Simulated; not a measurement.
## ScF3: pressure and energy change against amplitude

Results calculated with an electronic-structure code, not measured. A normal mode of the cell frozen into a crystal at growing amplitude, by plane-wave density functional theory with PAW datasets, free energies less that of the undisturbed cell, pressure positive in compression; scalar-relativistic.

The cell before atoms are moved:
```
ScF3
1.0
      2.8421     1.6409     2.3221
     -2.8421     1.6409     2.3221
      0.0000    -6.5635     4.6443
Sc F
2 6
Direct
  0.00000 0.00000 0.00000
  0.00000 0.00000 0.50000
  0.50000 0.00020 0.49990
  0.50000 0.00020 0.99990
  0.99980 0.50000 0.00010
  0.99980 0.50000 0.50010
  0.00020 0.99980 0.25000
  0.00020 0.99980 0.75000
```

Settings of every row: functional PBEsol; dispersion none; spin none; wave cutoff 420 eV; k mesh 6x6x4; occupations gaussian; smearing width 0.05 eV; k shift 0x0x0; start relaxed.

Atom:
```csv
element,mode x (displacement for amplitude 1),mode y (displacement for amplitude 1),mode z (displacement for amplitude 1)
Sc,0.0001,-0.0005,-0.0004
Sc,0.0001,-0.0005,-0.0004
F,0.1134,-0.065,-0.0933
F,0.1134,-0.065,-0.0933
F,-0.6967,-0.4024,-0.5695
F,-0.6967,-0.4024,-0.5695
F,0.583,0.4687,0.6637
F,0.583,0.4687,0.6637
```

```csv
row,amplitude (Å of the largest displacement),pressure (GPa),energy change (meV a cell),force along mode (eV/Å)
1,-0.3,-1.514,247.1,1.8769
2,-0.225,-0.883,130.2,1.2618
3,-0.15,-0.398,54.8,0.7652
4,-0.075,?,?,?
5,0,0.013,0,-0.0027
6,0.075,-0.094,13.6,-0.3631
7,0.15,-0.404,55.7,-0.7721
8,0.225,-0.892,131.6,-1.2706
9,0.2625,-1.192,184.7,-1.563
10,0.3,-1.524,249.3,-1.888
```

Question: what pressure and energy change should row 4 give?

Worked fit of pressure. Take t = amplitude, in Å of the largest displacement. The shown rows have t = -0.3, -0.225, -0.15, 0, 0.075, 0.15, 0.225, 0.2625, 0.3. Least squares give pressure = −0.0095 − 0.0221 × t − 16.955 × t² GPa; a straight line predicts inner rows, each left out in turn, worse (root mean square 0.54 against 0.022 GPa). The rows lie off it by 0.015, -0.020, -0.010, 0.022, 0.013, -0.010, -0.019, -0.008, 0.018 (root mean square 0.016 GPa). The withheld row has t = -0.075, so the fit gives −0.0095 − 0.0221 × (-0.075) − 16.955 × (-0.075)² = -0.103 GPa.

The calculation gave -0.091 GPa. The fit lies 0.012 GPa (13 % of the value, 0.78 % of the column's range) below it; its largest miss of a shown row is 0.022 GPa.

Worked fit of energy change. Take t = amplitude, in Å of the largest displacement. The shown rows have t = -0.3, -0.225, -0.15, 0, 0.075, 0.15, 0.225, 0.2625, 0.3. Least squares give energy change = −4.97 + 2.46 × t + 2771.7 × t² meV a cell; a straight line predicts inner rows, each left out in turn, worse (root mean square 85 against 4.9 meV a cell). The rows lie off it by 3.4, -4.6, -2.2, 5.0, 2.8, -2.1, -4.3, -2.0, 4.1 (root mean square 3.6 meV a cell). The withheld row has t = -0.075, so the fit gives −4.97 + 2.46 × (-0.075) + 2771.7 × (-0.075)² = 10.4 meV a cell.

The calculation gave 13.2 meV a cell. The fit lies 2.8 meV a cell (21 % of the value, 1.1 % of the column's range) below it; its largest miss of a shown row is 5.0 meV a cell.

The other values of row 4: force along mode 0.3575 eV/Å.
